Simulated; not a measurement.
Input and command of a plane-wave DFT calculation:

```yaml
crystal:
  lattice:
    - [-3.1194019683, 0.0, 0.0]
    - [-1.5597009842, -2.7014813491, 0.0]
    - [-1.1697757381, -0.6753703373, 10.1041859423]
  atoms:
    - { symbol: Al, position: [-0.0868143968, -0.0868143968, 0.3472575871] }
    - { symbol: Al, position: [-0.2118143968, -0.2118143968, 0.8472575871] }
    - { symbol: Ga, position: [0.6426412062, 0.6426412062, 0.0961018418] }
    - { symbol: Ga, position: [0.5176412062, 0.5176412062, 0.5961018418] }
    - { symbol: "N", position: [0.4406862904, 0.4406862904, 0.903921505] }
    - { symbol: "N", position: [0.5656862904, 0.5656862904, 0.403921505] }
    - { symbol: "N", position: [-0.0402297678, -0.0402297678, 0.1609190712] }
    - { symbol: "N", position: [-0.1652297678, -0.1652297678, 0.6609190712] }
basis:
  ecutwfc: 420
kpoints:
  mp_grid: { grid: [8, 8, 3] }
hamiltonian:
  xc: lda
scf:
  occupations: { method: gaussian, width: 0.05 }
output:
  forces: true
  stress: true
  eigenvalues: true
```

```bash
dft run input.yaml --threads 2 --pin off --max-ram 5120MiB --backend cpu --events-out ev --progress --plain --runs-dir out
```

Processor: Intel(R) Xeon(R) Processor @ 2.50GHz (Skylake/Cascade Lake), 2 threads, on a host shared with other jobs.

Question: Estimate time, memory and problem size.

Answer: About 14 s on 2 threads of Intel(R) Xeon(R) Processor @ 2.50GHz (Skylake/Cascade Lake) (shared host), peak memory 0.42 GiB. It solves 34 bands at 57 k points (the mesh reduced by symmetry) with about 1641 plane waves, in 8 SCF iterations.
